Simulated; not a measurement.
# Relaxation of AlGaN2

The calculation used an electronic-structure code, DFT PBE, scalar-relativistic, plane waves, PAW. Settings: 420 eV cutoff, 8×8×6 k-mesh, Gaussian smearing of 0.02 eV, no spin polarisation.

What was changed: uniaxial strain along a, with b, c and atoms relaxed: -4.0 %.

Command:

```bash
dft run input.yaml --threads 1 --pin off --max-ram 2560MiB --backend cpu --events-out ev --progress --plain --runs-dir out
```

Input:

```yaml
crystal:
  lattice:
    - [3.0415425447, 0.0, 0.0]
    - [0.0, 3.1999562189, 0.0]
    - [0.0, 0.0, 4.5077721457]
  atoms:
    - { symbol: Al, position: [0.5, 0.5, 0.50115644] }
    - { symbol: Ga, position: [0.0, 0.0, 0.0014162898] }
    - { symbol: "N", position: [0.5, 0.0, 0.7373367046] }
    - { symbol: "N", position: [0.0, 0.5, 0.2600905655] }
basis:
  ecutwfc: 420
kpoints:
  mp_grid: { grid: [8, 8, 6] }
hamiltonian:
  xc: pbe
scf:
  occupations: { method: gaussian, width: 0.02 }
output:
  forces: true
  stress: true
  eigenvalues: true
relax:
  adjacent_minimum: "off"
  f_tol: 0.008
  max_steps: 40
  cell: { stress_tol: 0.015, fix: [a, angles] }
```

F is the free energy. Steps run on the plane waves of an earlier cell, but the last one, and at times one on the way, on a freshly chosen basis, so a repeated geometry can differ a little in energy. The held parts of the cell keep their stress, so P needn't end at zero.

Steps:

```tsv
step	F − F(1) (eV)	largest force component (eV/Å)	V (Å³/atom)	P (GPa)
1	0.0000	0.317	10.968	4.32
2	-0.0108	0.260	10.957	4.36
3	-0.0145	0.098	10.951	4.32
4	-0.0152	0.011	10.952	4.24
5	-0.0152	0.001	10.950	4.28
6	-0.0153	0.001	10.950	4.28
7	-0.0153	0.000	10.951	4.26
8	-0.0153	0.000	10.951	4.26
```

Relaxed structure:

```yaml
crystal:
  lattice:
    - [3.04154, 0.00000, 0.00000]
    - [0.00000, 3.15657, 0.00000]
    - [0.00000, 0.00000, 4.56243]
  atoms:
    - { symbol: Al, position: [0.50000, 0.50000, 0.50237] }
    - { symbol: Ga, position: [0.00000, 0.00000, 0.00292] }
    - { symbol: N, position: [0.50000, 0.00000, 0.73628] }
    - { symbol: N, position: [0.00000, 0.50000, 0.25843] }
```

It takes space group Pmm2 (No. 25, orthorhombic). The conventional cell has a = 3.042 Å, b = 3.157 Å, c = 4.562 Å, α = 90.00°, β = 90.00°, γ = 90.00°. Al (site symmetry mm2) is surrounded by 4 N at 1.88 to 1.91 Å. Around Ga (site symmetry mm2) lie 4 N at 1.95 to 1.96 Å. N (site symmetry mm2) is surrounded by 2 Al at 1.91 Å and 2 Ga at 1.95 Å. Around N (site symmetry mm2) lie 2 Al at 1.88 Å and 2 Ga at 1.96 Å.

The run converged. Time: 34 s on 1 thread of Intel(R) Xeon(R) 6975P-C (Granite Rapids) (shared host), peak memory 0.43 GiB.